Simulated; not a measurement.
KZrO3: band structure with LDA

KZrO3:

```
Zr K O
1.0
     4.23829    0.00000    0.00000
     0.00000    4.23829    0.00000
     0.00000    0.00000    4.23829
Zr K O
1 1 3
Direct
  0.50000 0.50000 0.50000
  0.00000 0.00000 0.00000
  0.00000 0.50000 0.50000
  0.50000 0.00000 0.50000
  0.50000 0.50000 0.00000
```

The cell comes from a database or a generator and needn't be the stable form of this composition.

* Program: an electronic-structure code
* Task: band structure
* Functional: LDA
* Potentials or basis: all-electron LAPW, scalar-relativistic
* Cutoff: 312 eV (chosen from the basis error)
* Basis error allowed: 0.002 eV/atom
* k mesh: 6 × 6 × 6
* Occupations: fermi-dirac, width 0.05 eV
* Spin: no spin polarisation

| Property | Result |
| --- | --- |
| Pressure | -9.8 GPa |
| Band gap along the path | none (metal or under the smearing width) |

Levels at the corners of the path, in eV from the Fermi level:
| point | band 33 | band 34 | band 35 | band 36 | band 37 | band 38 | band 39 | band 40 |
| --- | --- | --- | --- | --- | --- | --- | --- | --- |
| Γ | -0.55 | -0.14 | -0.14 | -0.14 | 3.86 | 3.86 | 3.86 | 5.78 |
| X | -1.28 | -0.88 | -0.27 | -0.27 | 4.03 | 5.81 | 5.81 | 7.42 |
| M | -0.90 | -0.90 | -0.66 | 0.25 | 5.83 | 5.83 | 6.94 | 8.03 |
| Γ | -0.55 | -0.14 | -0.14 | -0.14 | 3.86 | 3.86 | 3.86 | 5.78 |
| R | -2.69 | 0.28 | 0.28 | 0.28 | 7.03 | 7.03 | 7.03 | 8.71 |
| X | -1.28 | -0.88 | -0.27 | -0.27 | 4.03 | 5.81 | 5.81 | 7.42 |

Wall time 8.1 s on 4 threads of Intel(R) Xeon(R) Platinum 8375C CPU @ 2.90GHz (Ice Lake) (shared host), peak memory 0.49 GiB.

Caveat: an odd number of electrons without spin polarisation forces a metal; a magnetic or distorted state may lie lower.
